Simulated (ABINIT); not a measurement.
A run of ABINIT 10.8.3 (patched build) is set up as follows.

Contents of run.abi:

```
# Pseudopotentials
pp_dirpath "./"
pseudos "Te.upf, Se.upf, Ti.upf"

# Structure
acell 3*1.0 Angstrom
rprim
     3.6851279116     0.0000000000     0.0000000000
    -1.8425639558     3.1914143876     0.0000000000
     0.0000000000     0.0000000000     6.6347506049
ntypat 3
znucl 52 34 22
natom 3
typat 1 2 3
xred
     0.6666666667     0.3333333333     0.2516679400
     0.3333333333     0.6666666667     0.7696176800
     0.0000000000     0.0000000000     0.9787153900

# Plane-wave basis
ecut 1088.455450 eV

# k points
kptopt 1
ngkpt 6 6 3
nshiftk 1
shiftk 0.0 0.0 0.0

# Exchange and correlation
ixc 7

# Bands and occupations
nband 27
occopt 3
tsmear 0.05 eV

# SCF cycle
nstep 100
tolvrs 1.0e-10

# Output
iomode 3
prtwf 0
prtden 0
prteig 0
prtebands 0
```

Potentials or basis: PseudoDojo NC SR LDA v0.4.1 standard.

Launch:

```sh
$ abinit run.abi > log 2>&1
```

**Question.** Estimate the pressure.

**Answer.** -4.6 GPa.

**Question.** Predict the band gap on the k mesh.

**Answer.** None (metal or under the smearing width).

**Question.** What does it give for the largest force?

**Answer.** 0.322 eV/Å.

Stress tensor (GPa, compression positive):
```
-5.16  0.00  0.00
 0.00 -5.16  0.00
 0.00  0.00 -3.60
```

Spin-orbit coupling is left out, which matters for the levels of Te.

The LDA single point behind this (3 atoms in its input) took 3.1 min on one thread of Intel Xeon Platinum 8488C (Sapphire Rapids). The host was shared, so the time is rough.
